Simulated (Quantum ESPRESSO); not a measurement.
# CuO (Tenorite) under changes of volume

One of the cells (10.163 Å³/atom); the others are scaled copies at fixed shape and fractional positions:

```
Cu O
1.0
     2.34465   -1.71340    0.00000
     2.34465    1.71340    0.00000
    -0.86055    0.00000    5.05944
Cu O
2 2
Direct
  0.49680 0.00320 0.50000
  0.00320 0.49680 0.00000
  0.40560 0.57140 0.75370
  0.57140 0.40560 0.25370
```

| Quantity | Value |
| --- | --- |
| Program | Quantum ESPRESSO 7.5 |
| Functional | LDA |
| Potentials or basis | GBRV 1.5 LDA |
| Cutoff | 762 eV |
| Density cutoff | 6095 eV |
| k mesh | 7 × 7 × 4 |
| Occupations | fermi-dirac, width 0.05 eV |
| Spin | no spin polarisation |

| volume (Å³/atom) | energy over the lowest point (meV/atom) | pressure (GPa) | largest force (eV/Å) |
| --- | --- | --- | --- |
| 9.553 | 1.95 | 3.3 | 0.897 |
| 9.756 | 0.00 | -1.2 | 0.825 |
| 9.959 | ? | ? | ? |
| 10.163 | 11.59 | -8.7 | 0.802 |
| 10.366 | 24.02 | -11.9 | 0.802 |
| 10.569 | 40.23 | -14.6 | 0.808 |
| 10.772 | 59.76 | -17.1 | 0.817 |

Question: What does the run at 9.959 Å³/atom give?

Answer: Energy over the lowest point 3.40 meV/atom; pressure -5.2 GPa; largest force 0.809 eV/Å.

Worked out: A Birch-Murnaghan fit of order 3 (a polynomial in V^(-2/3)) to the other rows has its minimum at 9.72 Å³/atom with B0 = V·E''(V) = 206 GPa and B' = 4.6 at fixed shape and positions, which overstates the stiffness. It gives 3.39 meV/atom at 9.959 Å³/atom, against the run's 3.40, and -dE/dV = -4.6 GPa, against -5.2.

Energies are extrapolated to zero smearing.

Caveats: the run has no spin polarisation.

Time and hardware: 7 timed runs behind this (LDA single point; inputs of 4 atoms) needed 77 s to 2.3 min of wall time each (median 1.8 min), on one thread of Intel Xeon Platinum 8259CL (Skylake/Cascade Lake). Launch command: `OMP_NUM_THREADS=1 pw.x -in pw.in > pw.out`. The hosts were shared with other jobs, which can slow a run.
